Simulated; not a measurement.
# ZrPbO3 (Amm2): relaxation of cell and atoms with r2SCAN

Aim: the relaxation of cell and atoms of ZrPbO3 with r2SCAN.

Everything below comes from runs of the program. Logs are shortened: lines on timing, memory, paths and dates and some standing lists are left out, and cuts for length are marked.

## (1) The structure

It takes space group Amm2 (No. 38, orthorhombic). The conventional cell has a = 4.134 Å, b = 5.890 Å, c = 5.897 Å, α = 90.00°, β = 90.00°, γ = 90.00°. Pb (site symmetry mm2) has 12 O at 2.83 to 3.07 Å as nearest neighbours. Zr (site symmetry mm2) is surrounded by 6 O at 2.06 to 2.11 Å. O (site symmetry mm2) is surrounded by 2 Zr at 2.07 Å. O (site symmetry m) is surrounded by 2 Zr at 2.06 to 2.11 Å.

## (2) Relaxation of cell and atoms, r2SCAN

input.yaml

```yaml
crystal:
  lattice:
    - [4.134, 0.0, 0.0]
    - [0.0, 2.945, 2.9485]
    - [0.0, -2.945, 2.9485]
  atoms:
    - { symbol: Pb, position: [0.0, 0.0, 0.0] }
    - { symbol: Zr, position: [0.5, 0.531, 0.531] }
    - { symbol: O, position: [0.0, 0.52, 0.52] }
    - { symbol: O, position: [0.5, 0.038, 0.518] }
    - { symbol: O, position: [0.5, 0.518, 0.038] }
hamiltonian:
  xc: r2scan
  pseudopotentials: { kind: paw }
kpoints:
  mp_grid: { grid: [7, 7, 7] }
scf:
  occupations: { method: fermi_dirac, width: 0.05 }
output:
  forces: true
  stress: true
  eigenvalues: true
relax:
  f_tol: 0.01
  max_steps: 40
  cell: { stress_tol: 0.05 }
```

Potentials or basis: built-in PAW.

The run is started by

```console
$ dft run input.yaml --threads 2 --pin off --max-ram 5632MiB --backend cpu --events-out ev --progress --plain --runs-dir out
```

The log of the run:

```text
Warning: RAYON_NUM_THREADS=2 ignored (pool sized by the plan → 2); use --threads N
Engine: dft, x86_64-unknown-linux-gnu
Pseudopotentials: kind: paw
Pseudopotential: Pb, paw, valence charge 14, recommended cutoff 500 eV (meta_gga), Pb.paw
Pseudopotential: Zr, paw, valence charge 12, recommended cutoff 500 eV (meta_gga), Zr.paw
Pseudopotential: O, paw, valence charge 6, recommended cutoff 500 eV (meta_gga), O.paw
Functional definition: r2SCAN
  parameter k0 = 0.174
  parameter k1 = 0.065
  parameter a1 = 4.9479
  exchange = r2scan_x(k0 = k0, k1 = k1, a1 = a1)
  correlation = r2scan_c
Crystal: 5 atoms, lattice volume = 71.794 Å³
Basis set: ecut = 500 eV, 1831 PW (Γ), exchange–correlation on 128×128×128 points (64 copies of the dense FFT grid, shifted against one another)
Bands: 27, of which v1, the nominal top of the filled ones, is band 22 counted from 1 (21 counted from 0)
Symmetry: 4 space group operations
Space group: Amm2 (ITA 38), of the structure as read, at distance tolerance 4.2e-5 Å
k-points: 64 of 343 (time reversal used)
Non-local potential: Pb, projectors of the file, l = 0: 2, l = 1: 2, l = 2: 2, l = 3: 2
Non-local potential: Zr, projectors of the file, l = 0: 3, l = 1: 2, l = 2: 2, l = 3: 2
Non-local potential: O, projectors of the file, l = 0: 2, l = 1: 2, l = 2: 1
PAW form: soft (Blöchl's): semilocal exchange-correlation on the pseudo side does not see the compensation charge
PAW frozen core: Pb, regenerated for the run's functional (the file was generated under x = pbe(κ = 0.804, μ = 0.2195149727645171), c = pbe(β = 0.06672455060314922))
PAW frozen core: Zr, regenerated for the run's functional (the file was generated under x = pbe(κ = 0.804, μ = 0.2195149727645171), c = pbe(β = 0.06672455060314922))
PAW frozen core: O, regenerated for the run's functional (the file was generated under x = pbe(κ = 0.804, μ = 0.2195149727645171), c = pbe(β = 0.06672455060314922))
PAW one-centre angular grid: Pb, 590 points (default); XC on 160 Gauss nodes
PAW one-centre angular grid: Zr, 590 points (default); XC on 160 Gauss nodes
PAW one-centre angular grid: O, 302 points (default); XC on 160 Gauss nodes
Initial density: superposition of atomic densities (neutral atoms: chi_scale 0, normalization atom), corrected by the library's trained network
Initial wavefunctions: pseudopotential atomic-orbital guess
Functional: x = r2scan, c = r2scan; τ floored in thin density (d = 2e-4 eV/Å³)
SCF iter   1: F=—  HF=-17826.958699 eV  |F-HF|=—  |Δ(HF+E_count)|=         —  Δρ=1.16e-2  dr2=1.12e-1  dr2_τ=2.24e-1  ethr=1.77e-3  ⟨swp⟩=6.5  Hψ=7641  notcnv=0
preconditioner: auto → Resta (q_TF=auto, 2.515 Å⁻¹)  ε∞=3.9  [insulator: Δε(μ)=3.300 eV  Ē_g=16.730 eV  σ=0.050 eV  W_gap=1.00  n_scr=18 (ndim 8)  ℏωp=28.4 eV  f_vac=0.000  D(μ)=0.00/eV (n_scr^D=0)  ε∞_Penn≈3.9]
SCF iter   2: F=—  HF=-17827.013690 eV  |F-HF|=—  |Δ(HF+E_count)|=   5.50e-2  Δρ=5.52e-3  dr2=9.37e-3  dr2_τ=4.03e-3  ethr=2.55e-4  ⟨swp⟩=2.2  Hψ=3558  notcnv=0  defer=64
[... 145 lines left out ...]
basis re-selected at this cell: Δ(F+E_penalty+E_count) = -7.428e-4 eV, ΔP = -0.003 GPa vs the last step (what re-selecting the basis moved, of the pressure what is left beyond the Pulay correction that the steps carried, after the strain that the cell walked since its last selection, with what the two solves' SCF thresholds leave and, on support functions, any second-order correction that the steps lacked; it is no measure of the basis error at this ecutwfc). This SCF's stress stands 4.02e-3 GPa from its target on what of the cell is left free (relax.cell.stress_tol is 5.00e-2 GPa) and its largest allowed force component is 8.09e-4 eV/Å (relax.f_tol is 1.00e-2 eV/Å): within both
SCF converged after 6 iterations
Free energy (F): -17827.355018 eV
Harris-Foulkes:  -17827.355018 eV  (|F-HF|=1.46e-11)
Internal energy: -17827.355018 eV  (E = F + TS)
E sigma→0 (E₀):  -17827.355018 eV
Fermi energy:    10.734057 eV
--- Per-component energies (eV) ---
  E_band       = -171.774009
  E_kinetic    = 1150.142652
  E_local      = -2655.431675  (includes V_loc(G=0)·N_el)
  E_nonlocal   = 568.161246
  E_hartree    = 963.306958
  E_xc         = -587.662372
  E_vxc        = -677.567803  (∫ρ·V_xc dr)
  E_paw        = -13879.777874  (= ΣΔE_a)
  E_vpaw       = -527.154992  (= ΣTr[D̂ρ^β])
  E_aug_tail   = 0.003052  (compensation charges beyond the density's cutoff)
  E_vtau       = 43.459688  (kinetic-family band-sum trace: ∫τ·v_τ [+ j·A + Jᵃ·Aᵃ] dr)
  E_ewald      = -3386.801944
  E_core_change = 0.704938  (= ΣΔE_core)
  E_smearing   = -0.000000  (= −TS)
  E_closure    = 0.000000  (closes the sum)
  Σ components = -17827.355018   (vs F -17827.355018, Δ=0.00e0)
--- Forces (eV/Å), atoms counted from 1 ---
  atom   1  Pb     0.00000000     0.00000000    -0.00080968
  atom   2  Zr     0.00000000     0.00000000    -0.00070684
  atom   3  O      0.00000000     0.00000000     0.00051814
  atom   4  O      0.00000000     0.00043189     0.00049778
  atom   5  O      0.00000000    -0.00043189     0.00049778
  max |Σ_I F_I| component: 2.83e-6 eV/Å
--- Stress (GPa, compression-positive) ---
        0.004020       0.000000       0.000000
        0.000000       0.001401       0.000000
        0.000000       0.000000       0.002588
  P = ⅓ Tr σ = 0.0027 GPa (0.027 kbar)
--- Band table (eV; the first three rows and the last of 64) ---
  k-point 0: bands = ["-39.8185", "-17.2771", "-17.2760", "-17.2423", "-9.2029", "-8.6009", "-8.2192", "-6.8695", "-6.8392", "-6.7983", "-6.7752", "-6.5788", "3.0813", "6.1333", "6.2658", "6.4415", "7.5423", "7.7582", "7.7902", "7.7915", "7.8886", "8.3534", "13.1176", "13.6354", "13.8226", "15.0153", "16.1289"]
  k-point 1: bands = ["-39.8179", "-17.3149", "-17.2750", "-17.2519", "-9.1695", "-8.5346", "-8.1403", "-6.8681", "-6.8406", "-6.7996", "-6.7709", "-6.5771", "2.8932", "6.1188", "6.2416", "6.4735", "7.3671", "7.6428", "7.7170", "7.8265", "7.9465", "8.2399", "13.2492", "13.8239", "13.8955", "14.6170", "15.9447"]
  k-point 2: bands = ["-39.8166", "-17.4167", "-17.2727", "-17.2530", "-9.1163", "-8.4373", "-7.8831", "-6.8664", "-6.8441", "-6.8023", "-6.7554", "-6.5718", "2.5325", "5.8971", "6.0666", "6.2880", "7.2371", "7.4987", "7.5362", "7.8428", "8.1530", "8.2891", "13.3797", "13.4206", "14.3525", "14.3943", "16.0132"]
  k-point 63: bands = ["-39.8086", "-17.5636", "-17.4925", "-17.4579", "-8.2259", "-7.7317", "-7.7079", "-6.8102", "-6.8066", "-6.6078", "-6.4268", "-6.4164", "2.2306", "4.4668", "4.7533", "5.0639", "5.3482", "5.5431", "6.2514", "8.4538", "8.5809", "8.7958", "14.9036", "15.4560", "15.4672", "15.9617", "15.9950"]
--- Relaxed structure (11 steps of the walk, 11 accepted, 1 SCFs on fresh bases) ---
  F+E_penalty+E_count = -17827.35501838 eV   max|allowed force component| = 8.091e-4 eV/Å   (the final SCF, on the basis selected at the relaxed cell)
  cell:  # Å, volume = 73.3825 Å³
    - [4.133894159849118, 0.0, 0.0]
    - [0.0, 2.947099519916936, 3.0116786525475647]
    - [0.0, -2.947099519916936, 3.0116786525475647]
  atoms:
    - { symbol: Pb, position: [-3.843474127042742e-35, -0.05193486160920963, -0.05193486160920963] }
    - { symbol: Zr, position: [0.5, 0.5072288409118171, 0.5072288409118171] }
    - { symbol: O, position: [-3.843474127042742e-35, 0.5590691966948158, 0.5590691966948158] }
    - { symbol: O, position: [0.5, 0.030553671545254235, 0.5620831524573225] }
    - { symbol: O, position: [0.5, 0.5620831524573225, 0.030553671545254235] }
```

Run time: 2.2 min. Hardware: 2 threads of AMD EPYC 7B13 (Zen 3), shared host; peak memory 0.61 GiB.

Results:

| Property | Result |
| --- | --- |
| Free energy | -17827.3550 eV |
| Relaxed volume | 14.68 Å³/atom |
| Relaxed cell | a = 4.134 Å, b = 4.214 Å, c = 4.214 Å, α = 88.76°, β = 90.00°, γ = 90.00° |
| Space group after relaxing (to 0.05 Å) | Amm2 (No. 38) |
| Energy gained by relaxing | 68.4 meV/atom |
| Ionic steps | 12 |
| Pressure after relaxing | 0.0 GPa |
| Band gap on the k mesh | 3.40 eV, indirect (least direct gap 3.64 eV) |

Step by step:
```
step  energy change (eV)  largest force (eV/Å)  volume (Å³)
   1              0.0000                1.0037        71.79
   2             -0.0095                0.7299        72.29
   3             -0.0998                0.3525        72.05
   4             -0.1881                0.7939        71.93
   5             -0.1994                1.4922        72.32
   6             -0.2727                0.8692        73.20
   7             -0.3369                0.2367        73.01
   8             -0.3403                0.0470        73.59
   9             -0.3410                0.0282        73.48
  10             -0.3413                0.0035        73.40
  11             -0.3413                0.0008        73.38
  12             -0.3421                0.0008        73.38
```

Final structure:
```
Pb Zr O
1.0
     4.13389    0.00000    0.00000
     0.00000    2.94710    3.01168
     0.00000   -2.94710    3.01168
Pb Zr O
1 1 3
Direct
  0.00000 0.94807 0.94807
  0.50000 0.50723 0.50723
  0.00000 0.55907 0.55907
  0.50000 0.03055 0.56208
  0.50000 0.56208 0.03055
```

Levels at points of the mesh, in eV from the valence-band top:
```csv
k point,band 20,band 21,band 22,band 23,band 24,band 25
"(0.00, 0.00, 0.00)",-1.25,-1.15,-0.69,4.08,4.59,4.78
```

Caveat: odd divisions of the mesh miss points on the zone boundary, where band edges often lie, so the gap on the mesh can be too wide; the plane-wave basis is chosen anew once the cell has moved, so the energies of steps on either side of that aren't comparable; spin-orbit coupling is left out, which as a rule narrows the gap of such compounds by several tenths of an eV; the PAW data sets come from PBE, with cores solved anew for the run's functional, which leaves a small shift of forces and pressure.
